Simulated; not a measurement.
Calculated with an electronic-structure code: CaZn2P2, relaxation

Run with:

```bash
dft run input.yaml --threads 2 --pin off --max-ram 3584MiB --backend cpu --events-out ev --progress --plain --runs-dir out
```

The input file (plane waves):

```yaml
crystal:
  lattice:
    - [2.035873, 3.526235, 0.0]
    - [-2.035873, 3.526235, 0.0]
    - [0.0, 0.0, 6.89313]
  atoms:
    - { symbol: Zn, position: [0.3333, 0.3334, 0.6318] }
    - { symbol: Zn, position: [0.6667, 0.6666, 0.3682] }
    - { symbol: P, position: [0.3333, 0.3334, 0.2606] }
    - { symbol: P, position: [0.6667, 0.6666, 0.7394] }
    - { symbol: Ca, position: [0.0, 0.0, 0.0] }
  symmetry: { tolerance: 0.0003 }
kpoints:
  mp_grid: { grid: [7, 7, 4], shift: [0, 0, 0] }
magnetization:
  spin_polarized: false
scf:
  occupations: { method: cold, width: 0.0413 }
  lower_state_search: "off"
hamiltonian:
  pseudopotentials: { kind: paw }
  xc: r2scan
basis:
  ecutwfc: 500
  fft_grid_basis: typed
relax:
  max_steps: 80
output:
  forces: true
  stress: true
  eigenvalues: true
  bader: true
  populations: true
  elf: true
  write_potential: true
  volumetric_format: npy
  dos:
    e_range: [-12, 8]
    de: 0.05
    projected: { site_lists: { Ca: [Ca], P: [P], Zn: [Zn] } }
  write_density: true
checkpoint:
  read: saved_state
```

Origin of the cell: a database entry, scaled a little.

The saved state is a converged single point of the same cell.

Steps:

```
step  ΔF (meV/atom)  max force component (eV/Å)  SCF iterations  step was
   1            0.0                       0.292               6  accepted
   2           -1.8                       0.021               5  accepted
   3           -1.9                       0.013               5  accepted
   4           -1.9                       0.000               5  accepted
```

Before:

Space group P-3m1 (No. 164); the run's cell has a = 4.072 Å, b = 4.072 Å, c = 6.893 Å, α = 90.00°, β = 90.00°, γ = 60.00°. Shortest distances: P–Zn 2.46 Å, Ca–P 2.96 Å, Zn–Zn 2.97 Å, Ca–Zn 3.46 Å.

After:

Space group P-3m1 (No. 164); the run's cell has a = 4.072 Å, b = 4.072 Å, c = 6.893 Å, α = 90.00°, β = 90.00°, γ = 60.00°. Shortest distances: P–Zn 2.45 Å, Ca–P 2.98 Å, Zn–Zn 2.98 Å, Ca–Zn 3.45 Å.

```yaml
crystal:
  lattice:
    - [2.03587, 3.52624, 0.00000]
    - [-2.03587, 3.52624, 0.00000]
    - [0.00000, 0.00000, 6.89313]
  atoms:
    - { symbol: Zn, position: [0.33333, 0.33333, 0.63325] }
    - { symbol: Zn, position: [0.66667, 0.66667, 0.36675] }
    - { symbol: P, position: [0.33333, 0.33333, 0.26515] }
    - { symbol: P, position: [0.66667, 0.66667, 0.73485] }
    - { symbol: Ca, position: [0.00000, 0.00000, 0.00000] }
```

```
Free energy lowered by  : 1.9 meV/atom
Final pressure          : -2.81 GPa
Relaxation steps listed : 4
Gap on the mesh         : 1.20 eV
```

Caveats: the SCF threshold is looser than advised for a stress; the relaxation held the start's symmetry, so the end may be a saddle point.

The run took 29 s of wall time on 2 CPU thread(s) of a shared host, from a saved density.
